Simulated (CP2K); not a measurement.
Runs of CP2K 2026.2 on HfO2. Symmetry: P2_1/c, No. 14, monoclinic system. Conventional cell: a = 5.118 Å, b = 5.186 Å, c = 5.284 Å, α = 90.00°, β = 99.35°, γ = 90.00°. Around Hf (site symmetry 1) lie 7 O at 2.03 to 2.25 Å. Around O (site symmetry 1) lie 3 Hf at 2.03 to 2.12 Å. Around O (site symmetry 1) lie 4 Hf at 2.14 to 2.25 Å. 

```csv
level,potentials or basis,smearing,EPS_DEFAULT,NGRIDS,points a segment of the path (NPOINTS),bands added on the path,CUTOFF of the grids,gap on the mesh (eV),pressure (GPa),largest force (eV/Å)
r2SCAN,"POTENTIAL_UZH Hf GTH-SCAN-q12, O GTH-SCAN-q6; TZVP-MOLOPT-SCAN-GTH basis",fermi-dirac 0.01 eV,1.0E-9,4,6,2,850 Ry,(b),(a),0.39
TB-mBJ,"POTENTIAL_UZH Hf GTH-PBE-q12, O GTH-PBE-q6; TZVP-MOLOPT-PBE-GTH basis",fermi-dirac 0.0259 eV,1.0E-9,5,8,2,850 Ry,4.45,-,-
LDA,"GTH_POTENTIALS Hf GTH-PADE-q12, O GTH-PADE-q6; TZVP-MOLOPT-PBE-GTH basis",fermi-dirac 0.05 eV,1.0E-9,5,10,6,600 Ry,4.16,-36.6,1.47
PBEsol,"POTENTIAL_UZH Hf GTH-PBE-q12, O GTH-PBE-q6; TZVP-MOLOPT-PBE-GTH basis",fermi-dirac 0.01 eV,1.0E-10,5,6,2,600 Ry,4.10,-5.7,0.37
```

Alike in all rows: task band structure; no spin polarisation; cell as given; k mesh 5 × 5 × 5.

Q: Fill in the values left out.

A: (a) -7.8; (b) 4.55.

Caveats: spin-orbit coupling is left out, which moves the levels of the heavy elements; the basis of atomic orbitals isn't converged, which shifts pressures, moduli and gaps; the potentials were made for another functional, which shifts forces and pressure (some runs); this is a model potential without an energy functional, so only levels have meaning (some runs); the pressure on the cell as given is tens of GPa (some runs); forces of over 1 eV/Å show positions far from the minimum, so gaps and moduli don't describe the material at rest (some runs).

A k mesh can miss the band edges, and the runs leave out spin-orbit coupling on Hf.

Runs at the PBE level aren't shown here.

Wall times with 12 atoms in the input: PBEsol band structure, 44 s; LDA band structure, 45 s; r2SCAN band structure, 67 s; TB-mBJ band structure, 95 s. They ran on 8 MPI ranks of Arm Neoverse V2. Launch command: `OMP_NUM_THREADS=1 mpirun -n 8 cp2k.psmp -i hfo2_bands.inp -o hfo2_bands.out`. The times give a sense of scale, and aren't a controlled comparison. The hosts were shared with other jobs, which can slow a run.
